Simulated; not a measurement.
Cu3Sn: moving Cu off its site

Cu3Sn, Fm-3m, a = 6.052 Å. The structure is a Materials Project entry; whether it is the stable form wasn't checked. The program: PBEsol, PAW, 420 eV, Γ-centred 14×14×14 mesh on 4 atoms, Gaussian smearing 0.15 eV; no spin polarisation.

```xyz
4
Lattice="0.0000 3.0260 3.0260 3.0260 0.0000 3.0260 3.0260 3.0260 0.0000" Properties=species:S:1:pos:R:3 pbc="T T T"
Cu    3.0260    3.0260    3.0260
Cu    4.5391    4.5391    4.5391
Cu    1.5130    1.5130    1.5130
Sn    0.0000    0.0000    0.0000
```

Atom 1 (Cu) moves by x along the unit vector (1.000, 0.000, 0.000), with its periodic images; all else is held. y is the free energy of the cell over the start, F the force along the path summed over the moved atoms. Symmetry makes y even in x.

| x (Å) | y (meV) | F (eV/Å) |
| --- | --- | --- |
| -0.450 | ? | ? |
| -0.270 | 116.0 | 0.90 |
| -0.090 | 12.4 | 0.28 |
| 0.000 | 0.0 | 0.00 |
| 0.180 | 50.3 | -0.57 |
| 0.315 | 160.2 | -1.08 |
| 0.360 | 213.0 | -1.27 |
| 0.405 | 275.0 | -1.49 |

Task: Fit y = c2 x² + c4 x⁴ to the energies of the other rows, give the force constant, and predict energy and force of the missing row.

Result: Least squares on the rows shown. y = 1521.3 x² + 945.31 x⁴. The force constant is 2 c2 = 3.04 eV/Å² (for all images moving together, not for a lone atom). The force −dy/dx at the missing row is 1.71 eV/Å (computed 1.73). At x = -0.450 the fit asked for gives 346.8 meV. The run gave 347.2 meV, so the fit is 0.4 meV too low, a small miss on the scale of the series.

Cost: 8 of the runs behind this (PBEsol single point; inputs of 4 atoms) took 5.8 to 30 s of wall time each (median 23 s), on one thread of Intel Xeon 6975P-C (Granite Rapids). Launch command: `dft run input.yaml --threads 1 --pin off --max-ram 2560MiB --backend cpu --events-out ev --progress --plain --runs-dir out`. The hosts were shared with other jobs. The program was a development build.
